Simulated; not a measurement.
Runs of the program on ZnSO4. It takes space group F-43m (No. 216, cubic). Conventional cell: a = 7.746 Å, b = 7.746 Å, c = 7.746 Å, α = 90.00°, β = 90.00°, γ = 90.00°. Around Zn (site symmetry -43m) lie 4 O at 1.90 Å. S (site symmetry -43m) has 4 O at 1.45 Å as nearest neighbours. O (site symmetry 3m) has 1 S at 1.45 Å as nearest neighbours. The cell comes from a database or a generator and needn't be the stable form of this composition.

```csv
task,level,cell,cutoff (eV),smearing,points for each segment of the path,gap on the mesh (eV),pressure (GPa),relaxed volume (Å³/atom),largest force (eV/Å)
band structure,r2SCAN,as given,500,fermi-dirac 0.05 eV,14,5.43,2.5,-,0.69
relaxation of cell and atoms,LDA,relaxed,420,fermi-dirac 0.05 eV,-,4.73,0.0,(b),-
Born charges and dielectric tensor,PBE,as given,420,fixed,-,4.70,-,-,-
relaxation of cell and atoms,PBEsol,relaxed,420,fermi-dirac 0.05 eV,-,4.52,0.0,(a),0.01
band structure,PBEsol,as given,420,fermi-dirac 0.05 eV,14,4.72,3.3,-,1.19
```

Alike in all rows: potentials or basis built-in PAW; no spin polarisation; k mesh 6 × 6 × 6.

Task: Fill in the values left out.

Result: (a) 19.70; (b) 19.06.

Caveats: the PAW data sets come from PBE, with cores solved anew for the run's functional, which leaves a small shift of forces and pressure (some runs); the plane-wave basis is chosen anew once the cell has moved, so the energies of steps on either side of that aren't comparable (some runs); forces of over 1 eV/Å show positions far from the minimum, so gaps and moduli don't describe the material at rest (some runs).

A k mesh can miss the band edges.

Timing: 5 timed runs behind this (inputs of 6 atoms) took 20 to 36 s of wall time each (median 22 s), on one thread of Intel Xeon at 2.3 GHz. For example: LDA cell relaxation, 20 s; PBEsol band structure, 21 s; PBEsol cell relaxation, 22 s; r2SCAN band structure, 36 s. Launch command: `dft run input.yaml --threads 1 --pin off --max-ram 3584MiB --backend cpu --events-out ev --progress --plain --runs-dir out`. Each time covers all that its run computed. The hosts were shared, and the program was a development build.
